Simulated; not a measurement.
# Ti4P3: field gradients at two levels of theory

Cell: a Materials Project structure (computed, not necessarily an observed phase) whose atoms were relaxed with PBE, the cell held.

Space group I-43d (No. 220); a = 7.4155 Å.

| site | Wyckoff | site symmetry | x | y | z |
| --- | --- | --- | --- | --- | --- |
| Ti | 16c | .3. | 0.9312 | 0.4312 | 0.0688 |
| P | 12a | -4.. | 0.7500 | 0.1250 | 0.0000 |

One atom of each set is listed; the run and its k-mesh use a cell of 14 atoms with edges of 6.42, 6.42, 6.42 Å.

First run. All values are calculated (DFT, PBE, plane waves and PAW, scalar-relativistic, 420 eV cutoff, Γ-centred 6×6×6 k-points, Fermi–Dirac smearing 0.05 eV), not measured.

```
site  V_zz (10²¹ V/m²)     η
  Ti              0.96  0.00
   P              3.70  0.00
```

Second run. The same atoms and settings, except that the gradients are read without the response of the frozen cores to their surroundings (frozen_core: stored), which the first run includes.

Task: Given the first result, estimate the second.

Result: 

| site | V_zz | η | change of V_zz |
| --- | --- | --- | --- |
| Ti | 0.92 | 0.00 | -0.04 |
| P | 3.69 | 0.00 | -0.01 |

The largest change of V_zz is on Ti, from 0.96 to 0.92.

The run finds no gap above 0.1 eV (a metal, or nearly one), so the gradients can move by 10 % or more with the k-mesh.

Time and hardware: of two timed runs behind this (inputs of 14 atoms), the shorter took 36 s of wall time and the longer 63 s, on one thread of Arm Neoverse V1. Launch command: `dft run input.yaml --threads 1 --pin off --max-ram 2560MiB --backend cpu --events-out ev --progress --plain --runs-dir out`. The hosts were shared with other jobs. The program was a development build.
